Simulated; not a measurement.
TiPd (Pm-3m) under several functionals

Plane-wave DFT with scalar-relativistic PAW potentials. The same structure was relaxed (cell and atoms, symmetry kept) in separate runs at each level. No spin polarisation.

| level | cutoff (eV) | k mesh | V (Å³/atom) | a (Å) | B0 (GPa) |
| --- | --- | --- | --- | --- | --- |
| LDA | 420 | 14×14×14 | 14.915 | 3.101 | – |
| PBEsol | 420 | 14×14×14 | 15.360 | 3.132 | 170 |
| r2SCAN | 500 | 14×14×14 | 15.708 | 3.155 | 164 |
| PBE | 420 | 14×14×14 | 16.015 | 3.176 | 151 |

Question: Where does PBE+D3(BJ) (420 eV, k mesh 14×14×14) fall?

Answer: V (Å³/atom) 15.337, a (Å) 3.130. Its volume is between those of LDA and PBEsol. The usual order of volumes, LDA < PBEsol < PBE, holds here (14.915, 15.360, 16.015 Å³/atom). As a rule LDA overbinds; PBEsol, built on the gradient expansion of slowly varying densities, lies between LDA and PBE; PBE's stronger gradient term for exchange weakens bonds. Adding D3 to PBE changes the volume by -4.2 %; the term is attractive, so it pulls cells in. In metals the pairwise form ignores screening by the conduction electrons, so it can pull in too far. r2SCAN lies 1.9 % under PBE in volume. B0 goes from 169.7 to 151.3 GPa as the volume grows by 4.3 %; on one curve with B' = 4.5 the volume alone, B ∝ V^(−B'), would give 140.7 GPa, and the rest of the difference is the functional's own stiffness.

Time and hardware: 26 of the runs behind this (inputs of 2 atoms) needed 2.1 to 37 s of wall time each (median 6.5 s), on one thread of various Arm Neoverse and Intel Xeon processors. Among them: PBEsol single point (7 runs), 2.1 to 8.4 s each; r2SCAN cell relaxation, 37 s. Each time covers all that its run computed. The hosts were shared, so the times are rough. The program was a development build.
